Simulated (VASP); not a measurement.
# BW (Cmcm) in VASP: a series of runs, part 2 of 2

VASP 6.6.1. Earlier steps stand in the parts before.

## Step 5: Single point, PBEsol

Contents of INCAR:

```
SYSTEM = BW
ADDGRID = .FALSE.
ALGO = Normal
EDIFF = 1E-6
ENCUT = 460
GGA = PS
ISIF = 2
ISMEAR = 1
LASPH = .TRUE.
LCHARG = .FALSE.
LREAL = .FALSE.
LWAVE = .FALSE.
NBANDS = 25
NELM = 100
PREC = Accurate
SIGMA = 0.1
```

Contents of KPOINTS:

```
k-points
0
G
  12 12 11
  0 0 0
```

Contents of POSCAR:

```
BW
1.0
    1.5809060600     -4.2411156800      0.0000000000
    1.5809060600      4.2411156800      0.0000000000
    0.0000000000      0.0000000000      3.0951265000
W B
2 2
Direct
    0.1446147700      0.8553852300      0.2500000000
    0.8553852300      0.1446147700      0.7500000000
    0.4389781600      0.5610218400      0.2500000000
    0.5610218400      0.4389781600      0.7500000000
```

Potentials or basis: VASP PAW PBE potentials, release 64 (W_sv, B).

Started as:

```sh
cat potpaw_PBE.64/W_sv/POTCAR potpaw_PBE.64/B/POTCAR > POTCAR
mpirun -np 1 vasp_std > vasp.out
```

OUTCAR:

```text
SYSTEM = BW
   EDIFF = 1E-6
   ENCUT = 460
   GGA = PS
   ISIF = 2
   ISMEAR = 1
   LASPH = .TRUE.
   LREAL = .FALSE.
   NELM = 100
   PREC = Accurate

 Found    258 irreducible k-points:

 Following reciprocal coordinates:
            Coordinates               Weight
  0.000000  0.000000  0.000000      1.000000
  0.083333  0.000000  0.000000      4.000000
  0.166667  0.000000  0.000000      4.000000
  0.250000  0.000000  0.000000      4.000000
  0.333333  0.000000  0.000000      4.000000
  0.416667  0.000000  0.000000      4.000000
   k-points           NKPTS =    258   k-points in BZ     NKDIM =    258   number of bands    NBANDS=     25
   number of dos      NEDOS =    301   number of ions     NIONS =      4
   total plane-waves  NPLWV =  24576
   dimension x,y,z NGX =    32 NGY =   32 NGZ =   24
   dimension x,y,z NGXF=    64 NGYF=   64 NGZF=   48
   ions per type =               2   2
   NGX,Y,Z   is equivalent  to a cutoff of  11.75, 11.75, 12.89 a.u.
   NGXF,Y,Z  is equivalent  to a cutoff of  23.51, 23.51, 25.78 a.u.
 SYSTEM =  BW
   PREC   = accura    normal or accurate (medium, high low for compatibility)
   ISTART =      0    job   : 0-new  1-cont  2-samecut
[... 55 lines left out ...]

 E-fermi :  11.9888     XC(G=0): -13.8005

 val. band max:       11.9865382470   @ k =  -0.3333   0.1667   0.0909
 cond. band min:      11.9921756503   @ k =   0.4167   0.0833   0.0909
 fundamental gap:      0.0056374033
 Fermi energy:        11.9887853007

 k-point     1 :       0.0000    0.0000    0.0000
  band No.  band energies     occupation
      1     -62.6221      2.00000
      2     -62.5168      2.00000
      3     -27.2878      2.00000
      4     -26.9030      2.00000
      5     -26.9002      2.00000
      6     -26.6761      2.00000
[... 157 lines left out ...]
     24      17.3693      0.00000
     25      19.7507      0.00000

 [... further k-points ...]

------------------------ aborting loop because EDIFF is reached ----------------------------------------

  FORCE on cell =-STRESS in cart. coord.  units (eV):
  Direction    XX          YY          ZZ          XY          YZ          ZX
  --------------------------------------------------------------------------------------
  -------------------------------------------------------------------------------------
  Total       -0.7942566     -0.9086392     -0.7101143      0.0000000     -0.0000000      0.0000000
  in kB      -30.6603314    -35.0757900    -27.4122247      0.0000000     -0.0000000      0.0000000
  external PRESSURE =     -31.0494487 kB  Pullay stress =       0.0000000 kB

 VOLUME and BASIS-vectors are now :
 -----------------------------------------------------------------------------
  energy-cutoff  :      460.00
  volume of cell :       41.50
      direct lattice vectors                 reciprocal lattice vectors
     1.580906060 -4.241115680  0.000000000     0.316274327 -0.117893507  0.000000000
     1.580906060  4.241115680  0.000000000     0.316274327  0.117893507  0.000000000
     0.000000000  0.000000000  3.095126500     0.000000000  0.000000000  0.323088572

 POSITION                                       TOTAL-FORCE (eV/Angst)
 -----------------------------------------------------------------------------------
      1.58091      3.01446      0.77378         0.000000     -0.050732      0.000000
      1.58091     -3.01446      2.32134         0.000000      0.050732      0.000000
      1.58091      0.51760      0.77378         0.000000      0.045596      0.000000
      1.58091     -0.51760      2.32134         0.000000     -0.045596     -0.000000
 -----------------------------------------------------------------------------------
    total drift:                                0.000000     -0.000000      0.000000

  FREE ENERGIE OF THE ION-ELECTRON SYSTEM (eV)
  ---------------------------------------------------
  free  energy   TOTEN  =       -43.3167511953 eV

  energy  without entropy=      -43.3162679438  energy(sigma->0) =      -43.31659011
```

OSZICAR:

```text
N       E                     dE             d eps       ncg     rms          rms(c)
DAV:   1     0.315961505469E+03    0.31596E+03   -0.18173E+04 12980   0.142E+03
DAV:   2    -0.343477970666E+02   -0.35031E+03   -0.33943E+03 13982   0.439E+02
DAV:   3    -0.471156766316E+02   -0.12768E+02   -0.12457E+02 16357   0.832E+01
DAV:   4    -0.472655725200E+02   -0.14990E+00   -0.14928E+00 14242   0.896E+00
DAV:   5    -0.472669922685E+02   -0.14197E-02   -0.14190E-02 16263   0.922E-01    0.411E+01
DAV:   6    -0.434432178278E+02    0.38238E+01   -0.11813E+01 15208   0.238E+01    0.133E+01
DAV:   7    -0.433497230994E+02    0.93495E-01   -0.80077E-01 15255   0.575E+00    0.498E+00
DAV:   8    -0.433191428485E+02    0.30580E-01   -0.40696E-02 14902   0.129E+00    0.616E-01
DAV:   9    -0.433168603353E+02    0.22825E-02   -0.46912E-03 17013   0.633E-01    0.105E-01
DAV:  10    -0.433167539632E+02    0.10637E-03   -0.57622E-04 14618   0.216E-01    0.424E-02
DAV:  11    -0.433167513103E+02    0.26528E-05   -0.42909E-05 17113   0.695E-02    0.605E-03
DAV:  12    -0.433167511953E+02    0.11503E-06   -0.48892E-06 14518   0.248E-02
   1 F= -.43316751E+02 E0= -.43316590E+02  d E =-.483252E-03
```

stdout:

```text
POSCAR found type information on POSCAR W B
 POSCAR found :  2 types and       4 ions
 scaLAPACK will be used
 -----------------------------------------------------------------------------
|                                                                             |
|                                                                             |
|     You enforced a specific xc type in the INCAR file but a different       |
|     I HOPE YOU KNOW WHAT YOU ARE DOING!                                     |
|                                                                             |
 -----------------------------------------------------------------------------

 LDA part: xc-table for (Slater+PW92), standard interpolation
 POSCAR, INCAR and KPOINTS ok, starting setup
 FFT: planning ... GRIDC
 FFT: planning ... GRID_SOFT
 FFT: planning ... GRID
 WAVECAR not read
 entering main loop
```

The run converged, but some of its settings lie outside the range that counts as converged, so its numbers aren't taken as properties of the crystal.

What came out:

```yaml
Free_energy: -43.3168 eV
Pressure: -3.1 GPa
Largest_force: 0.051 eV/Å
Band_gap_on_the_k_mesh: none (metal or under the smearing width)
```

Caveat: the PAW data sets were made with another functional, which shifts forces and pressure a little.

## Step 6: Single point, PBEsol

Edit INCAR of step 5 so:

```diff
@@ -15,2 +15,2 @@
 PREC = Accurate
-SIGMA = 0.1
+SIGMA = 0.05
```

KPOINTS is that of step 5.

POSCAR is that of step 5.

Potentials or basis: VASP PAW PBE potentials, release 64 (W_sv, B).

Started as:

```sh
cat potpaw_PBE.64/W_sv/POTCAR potpaw_PBE.64/B/POTCAR > POTCAR
mpirun -np 1 vasp_std > vasp.out
```

The run converged, but some of its settings lie outside the range that counts as converged, so its numbers aren't taken as properties of the crystal.

What came out:

```yaml
Free_energy: -43.3165 eV
Pressure: -3.1 GPa
Largest_force: 0.043 eV/Å
Band_gap_on_the_k_mesh: none (metal or under the smearing width)
```

Caveat: the PAW data sets were made with another functional, which shifts forces and pressure a little.
